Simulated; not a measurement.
**BAs: stress in a strained cell**

BAs is deformed so: xy engineering shear strain of +3 %. What stress and forces result, by LAPW, PAW and all-electron datasets made for the crystal?

Method: DFT PBE, scalar-relativistic.

2 further runs of the same task are left out: 2 that didn't finish.

## (1) The starting structure

It takes space group F-43m (No. 216, cubic). Conventional cell: a = 4.777 Å, b = 4.777 Å, c = 4.777 Å, α = 90.00°, β = 90.00°, γ = 90.00°. B (site symmetry -43m) is surrounded by 4 As at 2.07 Å. Around As (site symmetry -43m) lie 4 B at 2.07 Å.

As a file:

```cif
data_structure
_symmetry_space_group_name_H-M 'P 1'
_symmetry_Int_Tables_number 1
_cell_length_a 3.3778
_cell_length_b 3.3778
_cell_length_c 3.3778
_cell_angle_alpha 60.000
_cell_angle_beta 60.000
_cell_angle_gamma 60.000
_cell_volume 27.25
loop_
_atom_site_label
_atom_site_type_symbol
_atom_site_fract_x
_atom_site_fract_y
_atom_site_fract_z
_atom_site_occupancy
B1 B 0.00000 0.00000 0.00000 1
As1 As 0.75000 0.75000 0.75000 1
```

Atoms are numbered in the order of the input: B1, As2.

## (2) After the deformation

Space group F-43m before, Imm2 after.

## (3) All-electron LAPW

Input file input.yaml:

```yaml
crystal:
  lattice:
    - [0.0358275, 2.3885, 2.3885]
    - [2.3885, 0.0358275, 2.3885]
    - [2.4243275, 2.4243275, 0.0]
  atoms:
    - { symbol: B, position: [0.0, 0.0, 0.0] }
    - { symbol: As, position: [0.75, 0.75, 0.75] }
kpoints:
  mp_grid: { grid: [13, 13, 13] }
scf:
  occupations: { method: fermi_dirac, width: 0.05 }
hamiltonian:
  xc: pbe
  pseudopotentials: { kind: all_electron, lapw: { basis_error: 0.0005 } }
output:
  forces: true
  stress: true
  eigenvalues: true
```

Standard output, shortened:

```text
LAPW: plane waves up to 9.609 Å⁻¹, error target 5.0e-4 eV per atom; small_component_spin mean_spin; B in spheres of 0.847 Å, 5 of its electrons in bands, Dirac shells []; As in spheres of 1.201 Å, 23 of its electrons in bands, Dirac shells []
[...]
Pseudopotentials: kind: all_electron
Pseudopotential: B, LAPW, valence charge 5, Koelling and Harmon's equation, gaussian nucleus
Pseudopotential: As, LAPW, valence charge 23, Koelling and Harmon's equation, gaussian nucleus
Functional definition: PBE
[...]
Crystal: 2 atoms, lattice volume = 27.246 Å³
Basis set: ecut = 351.7660274240153 eV, 407 PW (Γ), exchange–correlation at level 2
Bands: 18, of which v1, the nominal top of the filled ones, is band 14 counted from 1 (13 counted from 0)
Symmetry: 4 space group operations
Space group: Imm2 (ITA 44), of the structure as read, at distance tolerance 3.0e-5 Å
k-points: 343 of 2197 (time reversal used)
[...]
SCF iter   1: F=—  HF=-62200.776294 eV  |F-HF|=—  |Δ(HF+E_count)|=         —  Δρ=7.18e-2  dr2=1.85e0  ethr=6.61e-3  ⟨swp⟩=2.0  Hψ=40741  notcnv=0
[...]
the basis was enlarged: its passes take 236.3 KiB over the memory plan, 1 of 1 planned eigensolver slots
[...]
SCF iter   7: F=-62200.155189 eV  HF=-62200.155189 eV  |F-HF|=1.61e-8  |Δ(HF+E_count)|=   1.73e-6  Δρ=7.03e-6  dr2=1.11e-8  ethr=4.19e-9  ⟨swp⟩=3.0  Hψ=17423  notcnv=0
[...]
SCF converged after 7 iterations
Free energy (F): -62200.155189 eV
[...]
E sigma→0 (E₀):  -62200.155189 eV
Entropy (-TS):   -0.000000 eV (-0.000 meV/atom)
Fermi energy:    12.290437 eV
[...]
--- Forces (eV/Å), atoms counted from 1 ---
  atom   1  B     -0.00000000     0.00000000    -0.21963084
  atom   2  As     0.00000000    -0.00000000     0.21964510
[...]
--- Stress (GPa, compression-positive) ---
        2.953699      -5.098938       0.000000
       -5.098938       2.953699       0.000000
        0.000000       0.000000       2.812134
  P = ⅓ Tr σ = 2.9065 GPa (29.065 kbar)
--- Band table (eV; the first three rows and the last of 343) ---
  k-point 0: bands = ["-173.6598", "-162.0294", "-117.0373", "-117.0334", "-117.0298", "-24.0993", "-24.0989", "-24.0977", "-24.0765", "-24.0764", "-3.6751", "11.7014", "11.7161", "11.7602", "14.7163", "14.9106", "15.3161", "16.5238"]
[...]
```

Wall time 2.7 min (1 thread, shared host).

In short: pressure 2.91 GPa; gap on the k mesh 1.12 eV (an odd mesh misses the zone boundary); largest force 0.220 eV/Å.

## (4) PAW with frozen cores

Changes to input.yaml since step 3:

```diff
@@ -14,3 +14,3 @@
   xc: pbe
-  pseudopotentials: { kind: all_electron, lapw: { basis_error: 0.0005 } }
+  pseudopotentials: { kind: paw }
 output:
@@ -19 +19,2 @@
   eigenvalues: true
+  efg: { contact_densities: true }
```

Standard output, shortened:

```text
[...]
Pseudopotentials: kind: paw
Pseudopotential: B, paw, valence charge 3, recommended cutoff 420 eV (normal)
Pseudopotential: As, paw, valence charge 15, recommended cutoff 420 eV (normal)
Functional definition: PBE
[...]
Crystal: 2 atoms, lattice volume = 27.246 Å³
Basis set: ecut = 420 eV, 531 PW (Γ), exchange–correlation on 48×48×48 points (8 copies of the dense FFT grid, shifted against one another)
Bands: 13, of which v1, the nominal top of the filled ones, is band 9 counted from 1 (8 counted from 0)
Symmetry: 4 space group operations
Space group: Imm2 (ITA 44), of the structure as read, at distance tolerance 3.0e-5 Å
k-points: 343 of 2197 (time reversal used)
[...]
SCF iter   1: F=—  HF=-5012.087431 eV  |F-HF|=—  |Δ(HF+E_count)|=         —  Δρ=8.30e-4  dr2=1.13e-4  ethr=1.77e-3  ⟨swp⟩=5.5  Hψ=25716  notcnv=0
[...]
--- Forces (eV/Å), atoms counted from 1 ---
  atom   1  B     -0.00000000     0.00000000    -0.22027879
  atom   2  As     0.00000000    -0.00000000     0.22027562
[...]
--- Stress (GPa, compression-positive) ---
        2.991786      -5.103121       0.000000
       -5.103121       2.991786       0.000000
        0.000000       0.000000       2.850579
  P = ⅓ Tr σ = 2.9447 GPa (29.447 kbar)
--- PAW observables at the nuclei: V_zz in 10²¹ V/m², potentials from the cell's mean, atoms counted from 1 ---
  atom   1  B  V_zz =    -0.162120   η = 0.9410   by run symmetry: allowed
            electrostatic potential = -326.808107 V   contact ρ = 486.293394 e/Å³
  atom   2  As V_zz =    -1.812463   η = 0.9937   by run symmetry: allowed
            electrostatic potential = -4516.295243 V   contact ρ = 235480.843431 e/Å³
--- Band table (eV; the first three rows and the last of 343) ---
  k-point 0: bands = ["-24.6831", "-24.6824", "-24.6810", "-24.6597", "-24.6595", "-4.2791", "11.1026", "11.1175", "11.1617", "14.1146", "14.3081", "14.7140", "15.9146"]
[...]
```

It took 21 s on 1 thread, shared host.

Read from it: pressure 2.94 GPa; gap on the k mesh 1.11 eV (an odd mesh misses the zone boundary); largest force 0.220 eV/Å; Vzz B1 -0.16 (η = 0.94), As2 -1.81 (η = 0.99) (10²¹ V/m²).

## (5) Datasets made for this crystal

Changes to input.yaml since step 4:

```diff
@@ -14,3 +14,3 @@
   xc: pbe
-  pseudopotentials: { kind: paw }
+  pseudopotentials: { kind: all_electron, datasets: crystal }
 output:
```

Standard output, shortened:

```text
[...]
Pseudopotentials: kind: all_electron
Pseudopotential: B, paw, valence charge 3, recommended cutoff 260 eV (normal), Koelling and Harmon's equation, gaussian nucleus
Pseudopotential: As, paw, valence charge 15, recommended cutoff 260 eV (normal), Koelling and Harmon's equation, gaussian nucleus
Functional definition: PBE
[...]
Crystal: 2 atoms, lattice volume = 27.246 Å³
Basis set: ecut = 260 eV, 263 PW (Γ), exchange–correlation on 40×40×48 points (8 copies of the dense FFT grid, shifted against one another)
Bands: 8, of which v1, the nominal top of the filled ones, is band 4 counted from 1 (3 counted from 0)
Symmetry: 4 space group operations
Space group: Imm2 (ITA 44), of the structure as read, at distance tolerance 3.0e-5 Å
k-points: 343 of 2197 (time reversal used)
[...]
--- Forces (eV/Å), atoms counted from 1 ---
  atom   1  B     -0.00000000     0.00000000    -0.21970961
  atom   2  As     0.00000000    -0.00000000     0.21971721
[...]
--- Stress (GPa, compression-positive) ---
        2.951753      -5.098922       0.000000
       -5.098922       2.951753       0.000000
        0.000000       0.000000       2.810220
  P = ⅓ Tr σ = 2.9046 GPa (29.046 kbar)
  It holds what live shells' own plane waves past their cutoff add
--- PAW observables at the nuclei: V_zz in 10²¹ V/m², potentials from the cell's mean, atoms counted from 1 ---
  atom   1  B  V_zz =    -0.162892   η = 0.9445   by run symmetry: allowed
            electrostatic potential = -326.872988 V   contact ρ = 486.315679 e/Å³
  atom   2  As V_zz =    -1.803449   η = 0.9943   by run symmetry: allowed
            electrostatic potential = -4516.181314 V   contact ρ = 235552.150482 e/Å³
--- Band table (eV; the first three rows and the last of 343) ---
  k-point 0: bands = ["-3.6751", "11.7014", "11.7161", "11.7601", "14.7162", "14.9106"]
[...]
```

Run time: 42 s. Hardware: 1 thread, shared host.

Read from it: pressure 2.90 GPa; gap on the k mesh 1.12 eV (an odd mesh misses the zone boundary); largest force 0.220 eV/Å; Vzz B1 -0.16 (η = 0.94), As2 -1.80 (η = 0.99) (10²¹ V/m²).

## (6) Stress and forces compared

Stress (GPa, compression positive):

```
          method    xx    yy    zz    yz    xz     xy
            LAPW  2.95  2.95  2.81  0.00  0.00  -5.10
             PAW  2.99  2.99  2.85  0.00  0.00  -5.10
crystal datasets  2.95  2.95  2.81  0.00  0.00  -5.10
```

Forces (eV/Å):

```
atom  LAPW x  LAPW y  LAPW z  PAW x  PAW y   PAW z  crystal datasets x  crystal datasets y  crystal datasets z
  B1   0.000   0.000  -0.220  0.000  0.000  -0.220               0.000               0.000              -0.220
 As2   0.000   0.000   0.220  0.000  0.000   0.220               0.000               0.000               0.220
```

| method | pressure (GPa) | gap on the k mesh (eV) | largest force (eV/Å) | Vzz B1 (10²¹ V/m²) | Vzz As2 (10²¹ V/m²) | SCF cycles, all passes | time |
| --- | --- | --- | --- | --- | --- | --- | --- |
| LAPW | 2.91 | 1.12 | 0.220 | – | – | 7 | 2.7 min |
| PAW | 2.94 | 1.11 | 0.220 | -0.16 | -1.81 | 6 | 21 s |
| crystal datasets | 2.90 | 1.12 | 0.220 | -0.16 | -1.80 | 7 | 42 s |

## (7) What came out

| quantity | value |
| --- | --- |
| pressure | LAPW 2.91, PAW 2.94, crystal datasets 2.90 GPa |
| largest shear or deviatoric stress (LAPW) | 5.10 GPa |

In words: The largest part of the stress beyond the pressure is 5.10 GPa in size, in the xy component; the atoms are carried along and not relaxed. No run of the undeformed cell stands beside it, so the pressure holds what the given cell had before the change. PAW: stress within 0.04 GPa of LAPW, forces within 1 meV/Å. Crystal datasets: stress within 0.01 GPa of LAPW, forces within 1 meV/Å.
